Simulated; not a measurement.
NaMoO2, 4 atoms in the cell. The structure is trigonal, space group R-3m (No. 166). The conventional cell has a = 3.234 Å, b = 3.234 Å, c = 15.658 Å, α = 90.00°, β = 90.00°, γ = 120.00°. Around Mo (site symmetry -3m) lie 6 O at 2.15 Å. Around Na (site symmetry -3m) lie 6 O at 2.42 Å. O (site symmetry 3m) has 3 Mo at 2.15 Å and 3 Na at 2.42 Å as nearest neighbours. The cell comes from a database or a generator and needn't be the stable form of this composition.

```yaml
Program: an electronic-structure code
Task: band structure
Functional: r2SCAN
Potentials_or_basis: built-in PAW
Cutoff: "500 eV (not typed: the program's choice for these potentials)"
k_mesh: 10 × 10 × 10
Occupations: fermi-dirac, width 0.05 eV
Spin: no spin polarisation
Hubbard_terms: Mo d U = 1 eV
Path: "[[\"G\", \"L\", \"B1\"], [\"B\", \"Z\", \"G\", \"X\"], [\"Q\", \"F\", \"P1\", \"Z\"], [\"L\", \"P\"]]"
Points_for_each_segment_of_the_path: 14
Hubbard_projectors: ortho-atomic (the default)
Double_counting: fll (the default)
```

Potentials or basis: built-in PAW.

Launch:

```sh
$ dft run input.yaml --threads 2 --pin off --max-ram 5632MiB --backend cpu --events-out ev --progress --plain --runs-dir out
```

Hardware: 2 threads of AMD EPYC 7R43 64-Core Processor (Zen 3), with other jobs on the host.

Q: How long does it take, and how much memory?

A: Run time: 20 s on 2 threads of AMD EPYC 7R43 64-Core Processor (Zen 3), on a shared host, peak memory 0.7 GiB. Counts: scf iterations 10, plane waves 1189, k points 116, bands 28.
